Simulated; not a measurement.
**PbS, one structure, two calculations**

Cell: a Materials Project structure (computed, not necessarily an observed phase), ions relaxed with PBE at fixed cell.

```cif
data_PbS
_symmetry_space_group_name_H-M 'Pnma'
_symmetry_Int_Tables_number 62
_cell_length_a 12.0278
_cell_length_b 4.2250
_cell_length_c 4.2750
_cell_angle_alpha 90.000
_cell_angle_beta 90.000
_cell_angle_gamma 90.000
loop_
_atom_site_label
_atom_site_type_symbol
_atom_site_symmetry_multiplicity
_atom_site_Wyckoff_symbol
_atom_site_fract_x
_atom_site_fract_y
_atom_site_fract_z
Pb Pb 4 c 0.8752 0.2500 0.2490
S S 4 c 0.6249 0.2500 0.2488
```

One atom of each set is listed.

First run. Level of theory: DFT, PBE, plane waves and PAW, scalar-relativistic, 420 eV cutoff, Γ-centred 3×8×8 k-points, Fermi–Dirac smearing 0.01 eV.

```
site  V_zz (10²¹ V/m²)     η
  Pb             -0.36  0.17
   S              0.19  0.96
```

Second run. The same atoms and settings, except that the functional is r2SCAN and the cutoff is 500 eV.

Question: What does the second run give?

Answer: 

```tsv
site	V_zz	η	change of V_zz
Pb	-0.34	0.18	+0.02
S	0.18	0.99	-0.01
```

No V_zz moves by more than 0.03.

Spin–orbit coupling is left out, which by the program's warning shifts gradients at and beside heavy atoms such as Pb by some per cent, and by up to a factor of two.
For the first run: With a gap of 0.4 eV on this mesh, small gradients can still move by 0.1 × 10²¹ V/m² or more as the k-mesh gets denser.
For the second run: With a gap of 0.7 eV on this mesh, small gradients can still move by 0.1 × 10²¹ V/m² or more as the k-mesh gets denser.

Timing: of two timed runs behind this (inputs of 8 atoms), the shorter took 2.9 min of wall time and the longer 7.9 min, on one thread of Arm Neoverse N1. Launch command: `dft run input.yaml --threads 1 --pin off --max-ram 3072MiB --backend cpu --events-out ev --progress --plain --runs-dir out`. The hosts were shared with other jobs. The program was a development build.
